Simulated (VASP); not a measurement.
# Ca4H7O8 (a cell with a defect) in VASP: notebook

One crystal, Ca4H7O8 (a cell with a defect), is run at these levels: PBE+D3(BJ); tasks: single point.

Program: VASP 6.6.1. These are calculated values, not measurements. Logs are shortened: lines on timing, memory, paths and dates and some standing lists are left out, and cuts for length are marked.

## Step 1: The structure

The cell holds a defect, 19 atoms: a = 6.109 Å, b = 6.109 Å, c = 7.242 Å, α = 72.76°, β = 72.76°, γ = 61.77°.

## Step 2: Single point, PBE+D3(BJ)

INCAR

```
SYSTEM = Ca4H7O8
PREC     = Accurate       ! precision mode
ENCUT    = 520            ! plane-wave cutoff, eV
EDIFF    = 1E-6           ! SCF threshold, eV
ISMEAR   = -1             ! smearing method
SIGMA    = 0.05           ! smearing width, eV
LREAL    = Auto         
LASPH    = .True.         ! aspherical terms in the spheres
NELM     = 100            ! most SCF steps
ALGO     = Fast           ! electronic algorithm
ISIF     = 2              ! what is computed and relaxed
LWAVE    = .False.        ! write WAVECAR
LCHARG   = .False.        ! write CHGCAR
GGA      = PE             ! functional
IVDW     = 12             ! dispersion correction
NBANDS   = 62             ! bands
```

KPOINTS

```
Automatic mesh
0
Gamma
  2 2 2
  0 0 0
```

POSCAR

```
Ca4H7O8
1.0
   -1.8104250000      3.1357480000      4.9197100000
    3.6208500000      0.0000000000      4.9197100000
    3.6208500000      6.2714960000      0.0000000000
Ca H O
4 7 8
Direct
   -0.0074275784     -0.0192000074      0.0005725929
    0.0080198834      0.0031393110      0.4922193472
    0.4913404420      0.4947745932      0.2496183034
    0.5189109270      0.5060885141      0.7429688385
    0.2879170656      0.3760854874      0.0633285324
    0.3690107840      0.0444891987      0.7133346130
    0.1955043095      0.4147958911      0.5702064950
    0.8271387531      0.6028845613      0.3739779646
    0.5705087045      1.0578189815      0.2658103379
    0.9285712982      0.5299089781      0.9096449091
    0.6829068061      0.8727946479      0.8595200170
    0.3247621332      0.9153719397      0.2058723772
    0.2060900618      0.5482023660      0.0725111681
    0.2785529212      0.9507878326      0.7018625595
    0.2227802719      0.5551924134      0.5736936144
    0.7638319835      0.4730905180      0.4336469935
    0.7102201160      0.0613091001      0.3044614382
    0.7859188600      0.4820827092      0.9445842757
    0.6966645668      0.0457165898      0.8160310519
```

Potentials or basis: VASP PAW PBE potentials, release 64 (Ca_sv, H, O).

The run is started by

```bash
> cat potpaw_PBE.64/Ca_sv/POTCAR potpaw_PBE.64/H/POTCAR potpaw_PBE.64/O/POTCAR > POTCAR
> mpirun -np 1 vasp_std > vasp.out
```

OUTCAR:

```text
SYSTEM = Ca4H7O8
   PREC = Accurate
   ENCUT = 520
   EDIFF = 1E-6
   ISMEAR = -1
   LREAL = Auto
   LASPH = .True.
   NELM = 100
   ISIF = 2
   GGA = PE
   IVDW = 12
 IVDW          = 12

 ion  position               nearest neighbor table
   1  0.993  0.981  0.001-  13 2.30  14 2.34  17 2.38  19 2.38
   2  0.008  0.003  0.492-  12 2.37  15 2.38  14 2.42  17 2.42  16 2.50  19 2.54
   3  0.491  0.495  0.250-  12 2.23  17 2.30  13 2.31  16 2.36  18 2.40  15 2.45
   4  0.519  0.506  0.743-  16 2.30  15 2.33  14 2.37  18 2.42  19 2.44  13 2.57
   5  0.288  0.376  0.063-  13 0.94
   6  0.369  0.044  0.713-  14 1.00
   7  0.196  0.415  0.570-  15 0.96
   8  0.827  0.603  0.374-  16 0.98
   9  0.571  0.058  0.266-  17 0.98
  10  0.929  0.530  0.910-  18 0.99
  11  0.683  0.873  0.860-  19 1.05
  12  0.325  0.915  0.206-   3 2.23   2 2.37
  13  0.206  0.548  0.073-   5 0.94   1 2.30   3 2.31   4 2.57
  14  0.279  0.951  0.702-   6 1.00   1 2.34   4 2.37   2 2.42
  15  0.223  0.555  0.574-   7 0.96   4 2.33   2 2.38   3 2.45
  16  0.764  0.473  0.434-   8 0.98   4 2.30   3 2.36   2 2.50
  17  0.710  0.061  0.304-   9 0.98   3 2.30   1 2.38   2 2.42
  18  0.786  0.482  0.945-  10 0.99   3 2.40   4 2.42
  19  0.697  0.046  0.816-  11 1.05   1 2.38   4 2.44   2 2.54

  LATTYP: Found a base centered monoclinic cell.
 ALAT       =    10.4844999946
 B/A-ratio  =     0.5981683560
 C/A-ratio  =     0.6907053135
 COS(beta)  =    -0.3453526568

  Lattice vectors:

 A1 = (   1.8104250000,  -3.1357480000,  -4.9197100000)
 A2 = (  -3.6208500000,   0.0000000000,  -4.9197100000)
 A3 = (   3.6208500000,   6.2714960000,   0.0000000000)

Analysis of symmetry for initial positions (statically):
=====================================================================
 Subroutine PRICEL returns:
 Original cell was already a primitive cell.

 Routine SETGRP: Setting up the symmetry group for a
 base centered monoclinic supercell.

 Subroutine GETGRP returns: Found  1 space group operations
 (whereof  1 operations were pure point group operations)
 out of a pool of  4 trial point group operations.

The static configuration has the point symmetry C_1 .

Analysis of symmetry for dynamics (positions and initial velocities):
=====================================================================
 Subroutine PRICEL returns:
 Original cell was already a primitive cell.

 Routine SETGRP: Setting up the symmetry group for a
 base centered monoclinic supercell.

 Subroutine GETGRP returns: Found  1 space group operations
 (whereof  1 operations were pure point group operations)
 out of a pool of  4 trial point group operations.

The dynamic configuration has the point symmetry C_1 .

 Subroutine INISYM returns: Found  1 space group operations
 (whereof  1 operations are pure point group operations),
 and found     1 'primitive' translations

----------------------------------------------------------------------------------------

                                     Primitive cell

  volume of cell :     223.4350

  direct lattice vectors                    reciprocal lattice vectors
    -1.810425000  3.135748000  4.919710000    -0.138089123  0.079725794  0.101632007
     3.620850000  0.000000000  4.919710000     0.138089123 -0.079725794  0.101632007
     3.620850000  6.271496000  0.000000000     0.069044561  0.119588691 -0.050816003

  length of vectors
     6.108526883  6.108526926  7.241699856     0.189086945  0.189086945  0.147142355

  position of ions in fractional coordinates (direct lattice)
     0.992572422  0.980799993  0.000572593
     0.008019883  0.003139311  0.492219347
     0.491340442  0.494774593  0.249618303
     0.518910927  0.506088514  0.742968838
     0.287917066  0.376085487  0.063328532
     0.369010784  0.044489199  0.713334613
[... 11 lines left out ...]
     0.785918860  0.482082709  0.944584276
     0.696664567  0.045716590  0.816031052

  ion indices of the primitive-cell ions
   primitive index   ion index
                 1           1
                 2           2
                 3           3
                 4           4
                 5           5
                 6           6
[... 11 lines left out ...]
                18          18
                19          19

----------------------------------------------------------------------------------------

 KPOINTS: Automatic mesh

Automatic generation of k-mesh.
 Grid dimensions read from file:
 generate k-points for:    2    2    2

 Generating k-lattice:

  Cartesian coordinates                     Fractional coordinates (reciprocal lattice)
    -0.069044561  0.039862897  0.050816003     0.500000000 -0.000000000 -0.000000000
     0.069044561 -0.039862897  0.050816003    -0.000000000  0.500000000  0.000000000
     0.034522281  0.059794346 -0.025408002    -0.000000000  0.000000000  0.500000000

  Length of vectors
     0.094543473  0.094543473  0.073571178

  Shift w.r.t. Gamma in fractional coordinates (k-lattice)
     0.000000000  0.000000000  0.000000000

 Subroutine IBZKPT returns following result:
 ===========================================

 Found      8 irreducible k-points:

 Following reciprocal coordinates:
            Coordinates               Weight
  0.000000  0.000000  0.000000      1.000000
  0.500000  0.000000  0.000000      1.000000
  0.000000  0.500000 -0.000000      1.000000
  0.500000  0.500000  0.000000      1.000000
 -0.000000 -0.000000  0.500000      1.000000
  0.500000  0.000000  0.500000      1.000000
  0.000000  0.500000  0.500000      1.000000
  0.500000  0.500000  0.500000      1.000000
   k-points           NKPTS =      8   k-points in BZ     NKDIM =      8   number of bands    NBANDS=     62
   number of dos      NEDOS =    301   number of ions     NIONS =     19
   total plane-waves  NPLWV = 124416
   dimension x,y,z NGX =    48 NGY =   48 NGZ =   54
   dimension x,y,z NGXF=    96 NGYF=   96 NGZF=  108
   ions per type =               4   7   8
   NGX,Y,Z   is equivalent  to a cutoff of  13.06, 13.06, 12.40 a.u.
   NGXF,Y,Z  is equivalent  to a cutoff of  26.13, 26.13, 24.79 a.u.
 SYSTEM =  Ca4H7O8
   PREC   = accura    normal or accurate (medium, high low for compatibility)
   ISTART =      0    job   : 0-new  1-cont  2-samecut
   ICHARG =      2    charge: 1-file 2-atom 10-const
   ISPIN  =      1    spin polarized calculation?
   LNONCOLLINEAR =      F non collinear calculations
   LSORBIT =      F    spin-orbit coupling
   LASPH  =      T    aspherical Exc in radial PAW
   ENCUT  =  520.0 eV  38.22 Ry    6.18 a.u.  11.36 11.36 13.46*2*pi/ulx,y,z
   NELM   =    100;   NELMIN=  2; NELMDL= -5     # of ELM steps
   EDIFF  = 0.1E-05   stopping-criterion for ELM
   LREAL  =      T    real-space projection
   EDIFFG = 0.1E-04   stopping-criterion for IOM
   NSW    =      0    number of steps for IOM
   IBRION =     -1    ionic relax: 0-MD 1-quasi-New 2-CG
   NFREE  =      0    steps in history (QN), initial steepest desc. (CG)
   ISIF   =      2    stress and relaxation
   ISYM   =      2    0-nonsym 1-usesym 2-fastsym
   POTIM  = 0.5000    time-step for ionic-motion
   TEBEG  =    0.0;   TEEND  =   0.0 temperature during run
   PSTRESS=    0.0 pullay stress
   NELECT =      95.0000    total number of electrons
   NUPDOWN=      -1.0000    fix difference up-down
   EMIN   =  10.00;   EMAX   =-10.00  energy-range for DOS
   EFERMI =   0.00;   METHOD = LEGACY
   ISMEAR =    -1;   SIGMA  =   0.05  broadening in eV -4-tet -1-fermi 0-gaus
   EFERMI_NEDOS =   21; number of points for ismear=-14 and -15
   IALGO  =     68    algorithm
   IMIX   =      4    mixing-type and parameters
     AMIX     =   0.40;   BMIX     =  1.00
     AMIX_MAG =   1.60;   BMIX_MAG =  1.00
  volume/ion in A,a.u.               =      11.76        79.36
  Fermi-wavevector in a.u.,A,eV,Ry     =   1.231022  2.326293 20.618458  1.515414
  Thomas-Fermi vector in A             =   2.365847
   LORBIT       =      0    0 simple, 1 ext, 2 COOP (PROOUT), +10 PAW based schemes
   GGA     = PE    functional components
   LHFCALC =     F    Hartree Fock is set to
   AEXX    =    0.0000 exact exchange contribution
   IVDW    =    12    specifies the selected vdW correction
   LEPSILON=     F    determine dielectric tensor
   LRPA    =     F    only Hartree local field effects (RPA)
 non-spin polarized calculation
 RMM-DIIS sequential band-by-band and
  energy-cutoff  :      520.00
  volume of cell :      223.43
 maximum number of plane-waves:      6046
 NGX is ok and might be reduce to    48
   NGX = 23   NGY = 23   NGZ = 27

 number of electron      95.0000002 magnetization

 Free energy of the ion-electron system (eV)
  ---------------------------------------------------
  ext. energy  EPLUGINS =         0.00000000
  ---------------------------------------------------
  free energy    TOTEN  =      -104.14105938 eV

  energy without entropy =     -104.03816540  energy(sigma->0) =     -104.08961239

 E-fermi :  -0.3782     XC(G=0):  -8.8470

 val. band max:       -0.3811471673   @ k =   0.5000   0.0000   0.5000
 cond. band min:      -0.3743502380   @ k =   0.0000   0.5000  -0.0000
 fundamental gap:      0.0067969294
 Fermi energy:        -0.3782408662

 k-point     1 :       0.0000    0.0000    0.0000
  band No.  band energies     occupation
      1     -38.2724      2.00000
      2     -38.2084      2.00000
      3     -38.0315      2.00000
      4     -37.3335      2.00000
      5     -19.7510      2.00000
      6     -19.6248      2.00000
[... 51 lines left out ...]
     58       7.1381      0.00000
     59       7.2847      0.00000

 k-point     2 :       0.5000    0.0000    0.0000
  band No.  band energies     occupation
      1     -38.2719      2.00000
      2     -38.2080      2.00000
      3     -38.0322      2.00000
      4     -37.3337      2.00000
      5     -19.7654      2.00000
      6     -19.6962      2.00000
[... 361 lines left out ...]
     58       6.8363      0.00000
     59       7.1423      0.00000

 k-point     8 :       0.5000    0.5000    0.5000
  band No.  band energies     occupation
      1     -38.2713      2.00000
      2     -38.2095      2.00000
      3     -38.0314      2.00000
      4     -37.3336      2.00000
      5     -19.6289      2.00000
      6     -19.5670      2.00000
[... 51 lines left out ...]
     58       7.0057      0.00000
     59       7.3160      0.00000
 [bands above 59 left out]

------------------------ aborting loop because EDIFF is reached ----------------------------------------

 Edisp (eV)   -2.18758

 E8    (eV) :    -0.8211

  FORCE on cell =-STRESS in cart. coord.  units (eV):
  Direction    XX          YY          ZZ          XY          YZ          ZX
  --------------------------------------------------------------------------------------
  -------------------------------------------------------------------------------------
  Total      -2.76734    -3.86658    -5.09242     0.79898    -1.13899    -1.00271
  in kB     -19.84369   -27.72594   -36.51601     5.72921    -8.16735    -7.19012
  external pressure =      -28.03 kB  Pullay stress =        0.00 kB

 VOLUME and BASIS-vectors are now :
 -----------------------------------------------------------------------------
  energy-cutoff  :      520.00
  volume of cell :      223.43
      direct lattice vectors                 reciprocal lattice vectors
    -1.810425000  3.135748000  4.919710000    -0.138089123  0.079725794  0.101632007
     3.620850000  0.000000000  4.919710000     0.138089123 -0.079725794  0.101632007
     3.620850000  6.271496000  0.000000000     0.069044561  0.119588691 -0.050816003

 POSITION                                       TOTAL-FORCE (eV/Angst)
 -----------------------------------------------------------------------------------
      1.75642      3.11605      9.70842         0.157798      0.416444      0.364000
      1.77910      3.11210      0.05490         0.038541     -0.141831      0.116505
      1.80580      3.10620      4.85140         0.250371      0.499108      1.108420
      3.58320      6.28670      5.04270         0.076466     -0.108278      0.342555
      1.06980      1.30000      3.26670        -1.332837      0.328279     -1.793558
      2.07590      5.63080      2.03430        -0.492621     -0.386224     -0.724802
[... 11 lines left out ...]
      3.74290      8.38840      6.23820        -0.398728     -0.256044     -0.039436
      1.85900      7.30230      3.65230        -1.049979      0.382403     -1.326129
 -----------------------------------------------------------------------------------
    total drift:                                0.003205     -0.004784     -0.002296

  FREE ENERGIE OF THE ION-ELECTRON SYSTEM (eV)
  ---------------------------------------------------
  free  energy   TOTEN  =      -106.3286389747 eV

  energy  without entropy=     -106.2257450019  energy(sigma->0) =     -106.27719199
```

It took 3.4 min on 1 thread of Intel Xeon 6975P-C (Granite Rapids), shared host; peak memory 0.4 GiB.

What came out:

```yaml
Free_energy: -106.3286 eV
Pressure: -2.8 GPa
Largest_force: 2.259 eV/Å
Band_gap_on_the_k_mesh: none (metal or under the smearing width)
Dispersion_energy_per_atom: -0.115 eV
```

Forces on the atoms (eV/Å):
```
Ca   0.158  0.416  0.364
Ca   0.039 -0.142  0.117
Ca   0.250  0.499  1.108
Ca   0.076 -0.108  0.343
H   -1.333  0.328 -1.794
H   -0.493 -0.386 -0.725
H    0.003 -0.055 -1.092
H   -0.127  0.015 -0.118
H   -0.324  0.536 -0.664
H   -0.010  0.027 -0.676
H    1.200 -0.468  1.812
O    0.827 -0.551 -0.035
O    0.985 -0.640  1.298
O    0.459  0.161  0.649
O    0.353 -0.102  0.804
O   -0.336  0.569 -0.152
O   -0.280 -0.227  0.125
O   -0.399 -0.256 -0.039
O   -1.050  0.382 -1.326
```

Stress tensor (GPa, compression positive):
```
-1.98  0.57 -0.72
 0.57 -2.77 -0.82
-0.72 -0.82 -3.65
```

Levels at points of the mesh, in eV from the Fermi level:
```tsv
k point	band 46	band 47	band 48	band 49	band 50	band 51
(0.00, 0.00, 0.00)	-0.12	-0.05	0.03	4.10	6.35	6.52
(0.50, 0.00, 0.00)	-0.26	-0.12	-0.07	5.66	5.81	6.06
(0.00, 0.50, 0.00)	-0.19	-0.09	0.00	5.45	5.69	5.95
(0.50, 0.50, 0.00)	-0.28	-0.14	-0.04	5.71	5.90	6.32
(0.00, 0.00, 0.50)	-0.28	-0.11	-0.08	5.14	5.37	6.54
(0.50, 0.00, 0.50)	-0.18	-0.11	0.00	5.85	5.96	6.33
(0.00, 0.50, 0.50)	-0.28	-0.14	-0.10	5.87	5.98	6.14
(0.50, 0.50, 0.50)	-0.24	-0.07	-0.02	5.82	5.88	6.38
```

Caveat: the k mesh is coarse (spacing up to 0.59 Å⁻¹), so the values aren't converged; an odd number of electrons without spin polarisation forces a metal; a magnetic or distorted state may lie lower.

## Step 3: Single point, PBE+D3(BJ)

INCAR

```
  PREC = Accurate
  ENCUT = 520
  EDIFF = 1E-7
  ISMEAR = -1
  SIGMA = 0.05
  LREAL = Auto
  LASPH = True
  NELM = 100
  ALGO = Fast
  ISIF = 2
  LWAVE = False
  LCHARG = False
  GGA = PE
  IVDW = 12
  NBANDS = 62
```

KPOINTS

```
Automatic mesh
0
Gamma
  2 2 2
```

POSCAR

```
Ca4H7O8
1.0
   -1.8104250000      3.1357480000      4.9197100000
    3.6208500000      0.0000000000      4.9197100000
    3.6208500000      6.2714960000      0.0000000000
Ca H O
4 7 8
Direct
   -0.0075502311     -0.0369442615     -0.0046120380
    0.0170030030      0.0070837826      0.4869943100
    0.4898915193      0.4876051218      0.2495455069
    0.5403082515      0.5103837608      0.7340719792
    0.2382420590      0.3491706137      0.0897924419
    0.3912051756      0.0182701796      0.6956361214
    0.1434263617      0.4409170244      0.6030540517
    0.8541302555      0.5734742171      0.3387808522
    0.6494424711      0.9498794401      0.3174381471
    0.9232737324      0.4782926200      0.9818943104
    0.6871428958      0.8811406006      0.8586775849
    0.3436525478      0.8893876111      0.2294814843
    0.2091329950      0.5276787277      0.0768256297
    0.2697943405      0.9564974531      0.7138955261
    0.2240325576      0.5569077823      0.5760013808
    0.7568328421      0.4909642842      0.4358868967
    0.7247590890      0.0666086948      0.2959641744
    0.7753288843      0.5134056143      0.9474874897
    0.6862633730      0.0542477547      0.8121588534
```

Potentials or basis: VASP PAW PBE potentials, release 64 (Ca_sv, H, O).

The run is started by

```bash
> cat potpaw_PBE.64/Ca_sv/POTCAR potpaw_PBE.64/H/POTCAR potpaw_PBE.64/O/POTCAR > POTCAR
> mpirun -np 1 vasp_std > vasp.out
```

Wall time 3.7 min (1 thread of Intel Xeon 6975P-C (Granite Rapids), shared host); peak memory 0.4 GiB.

Results (log left out):

| Property | Result |
| --- | --- |
| Free energy | -106.2819 eV |
| Pressure | -1.0 GPa |
| Largest force | 3.834 eV/Å |
| Band gap on the k mesh | none (metal or under the smearing width) |
| Dispersion energy per atom | -0.115 eV |

Forces in eV/Å, atoms in the order of the input:
```
Ca   0.279  0.363 -0.125
Ca   0.040  0.231 -0.194
Ca   0.023  0.519  0.009
Ca   0.654  0.262 -0.693
H    0.562 -0.051  0.608
H    0.043  0.440  1.885
H    0.324  0.131  0.516
H   -0.302  0.030  0.513
H    0.276 -0.084 -0.437
H   -0.910  2.194  2.381
H    0.486 -0.215  0.560
O    1.209 -0.991  0.377
O   -0.686 -0.295 -0.634
O   -0.185 -0.752 -1.629
O   -0.103 -0.257 -0.386
O   -0.853  0.407 -0.342
O   -0.707  0.490  0.167
O    0.521 -2.664 -2.708
O   -0.673  0.241  0.132
```

Stress tensor (GPa, compression positive):
```
-1.26  0.20 -1.93
 0.20 -0.73  0.48
-1.93  0.48 -0.95
```

Levels at points of the mesh, in eV from the Fermi level:
```csv
k point,band 45,band 46,band 47,band 48,band 49,band 50,band 51,band 52
"(0.00, 0.00, 0.00)",-0.45,-0.21,-0.05,0.03,4.04,6.17,6.35,6.42
"(0.50, 0.00, 0.00)",-0.62,-0.26,-0.15,-0.11,5.45,5.89,6.05,6.14
"(0.00, 0.50, 0.00)",-0.45,-0.24,-0.05,0.04,5.40,5.56,5.90,6.39
"(0.50, 0.50, 0.00)",-0.55,-0.23,-0.17,-0.05,5.65,5.90,5.99,6.53
"(0.00, 0.00, 0.50)",-0.58,-0.30,-0.16,-0.08,5.07,5.27,6.40,6.45
"(0.50, 0.00, 0.50)",-0.44,-0.25,-0.18,0.01,5.62,5.96,6.23,6.35
"(0.00, 0.50, 0.50)",-0.58,-0.31,-0.12,-0.06,5.60,5.89,6.21,6.30
"(0.50, 0.50, 0.50)",-0.47,-0.22,-0.09,-0.01,5.69,5.79,6.32,6.46
```

Caveat: the k mesh is coarse (spacing up to 0.59 Å⁻¹), so the values aren't converged; an odd number of electrons without spin polarisation forces a metal; a magnetic or distorted state may lie lower.
